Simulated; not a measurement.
## Response of BeCo to small distortions

```yaml
crystal:
  lattice:
    - [2.60600, 0.00000, 0.00000]
    - [0.00000, 2.60600, 0.00000]
    - [0.00000, 0.00000, 2.60600]
  atoms:
    - { symbol: Be, position: [0.00000, 0.00000, 0.00000] }
    - { symbol: Co, position: [0.50000, 0.50000, 0.50000] }
```

Atom numbers follow the list: Be1, Co2.

The cell comes from COD entry 9008806, which wasn't checked; take it as a given geometry.

The magnetic state is the one reached from the start moments; no search over orders was made, so it needn't be the ground state.

All numbers below come from DFT, PBE, all-electron LAPW, scalar-relativistic.

Numerical set-up: a Γ-centred 14×14×14 k mesh, Fermi–Dirac smearing of 0.05 eV, basis error target 0.5 meV/atom, spin-polarised from start moments Co2 2 μB.

The unchanged cell is at -3.00 GPa, so energy changes include a term −P ΔV where the volume moves.

In a metal, stresses and small energies carry noise from the k mesh.

x, y and z are the Cartesian axes of the cell as listed; fractional coordinates follow a strain, and an engineering shear is twice the off-diagonal strain component.

(1) One change gave: energy change under 1 meV/atom; stress change (xx, yy, zz, yz, xz, xy) 6.94, 6.94, 4.20, 0.00, 0.00, 0.00 GPa, compression positive; moment 0.38 → 0.37 μB. Which change was it?
A. z strained by -1 % at fixed volume
B. x and y strained by -1.5 %, z held
C. atom 1 (Be) moved by (0.0000, 0.0000, 0.0500) Å

## Answers

(1) B. For z strained by -1 % at fixed volume: energy change under 1 meV/atom; stress change (xx, yy, zz, yz, xz, xy) -0.82, -0.82, 1.73, 0.00, 0.00, 0.00 GPa, compression positive; moment 0.38 → 0.38 μB. For atom 1 (Be) moved by (0.0000, 0.0000, 0.0500) Å: energy change +5 meV/atom; stress change (xx, yy, zz, yz, xz, xy) 0.28, 0.28, 0.04, 0.00, 0.00, 0.00 GPa, compression positive; change of the force on Be1 (0.000, 0.000, -0.373) eV/Å; moment 0.38 → 0.38 μB.

Cost: 4 timed runs behind this (inputs of 2 atoms) needed 37 s to 2.2 min of wall time each, on one thread (processor not recorded). The program was a development build.
